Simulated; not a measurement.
ZnIn₂Te₄ (I-4) from a database structure, relaxed with r2SCAN in a PAW code: it is tetragonal, I-4 (No. 82); a = 6.202 Å, c = 12.491 Å in the conventional setting, 34.32 Å³ an atom. Zn has 4 Te at 2.67 Å; In has 4 Te at 2.82 Å; Te has 1 Zn at 2.67 Å and 2 In at 2.82 Å. The primitive cell holds 7 atoms in 240.23 Å³. The values are computed, spin-unpolarised, and not measurements.

Computed values: PBE gives a gap of 0.94 eV and PBE0 (25 % exact exchange) 2.28 eV; one over PBE's mean ε∞ is 0.102. HSE06 (4×4×4) gives a least gap of 1.69 eV, direct.

What is the density?
The cell holds 1 Zn, 2 In, 4 Te: M = 1×65.380 + 2×114.818 + 4×127.600 = 805.42 u in V = 240.23 Å³. ρ = 1.66054 × M/V = 1.66054 × 805.42/240.23 = 5.567 g/cm³, for the static r2SCAN lattice.

Taking the gap as linear in the share of unscreened exchange, estimate the gap of the hybrid whose share is 1/ε∞.
The slope is (2.28 − 0.94)/0.25 = 5.36 eV per unit share, so E_g ≈ 0.94 + 5.36 × 0.102 = 1.49 eV. The run with that share gives 1.46 eV (4×4×4 mesh), -0.03 eV from the straight line.

At what wavelength does absorption set in by HSE06, excitons left aside?
λ = 1239.84 eV nm/E: 734 nm for the least gap.

Spin-orbit coupling is left out, which matters wherever the heavy atoms make up the band edges.

Cost: 8 timed runs behind this (inputs of 7 atoms; 1 unconverged or failed) lasted 21 s to 6.3 min of wall time each (median 2.3 min), on 2 threads of AMD EPYC 7R13 (Zen 3), plus one NVIDIA H100 GPU for 3 of the runs. The hosts were shared with other jobs. The program was a development build.
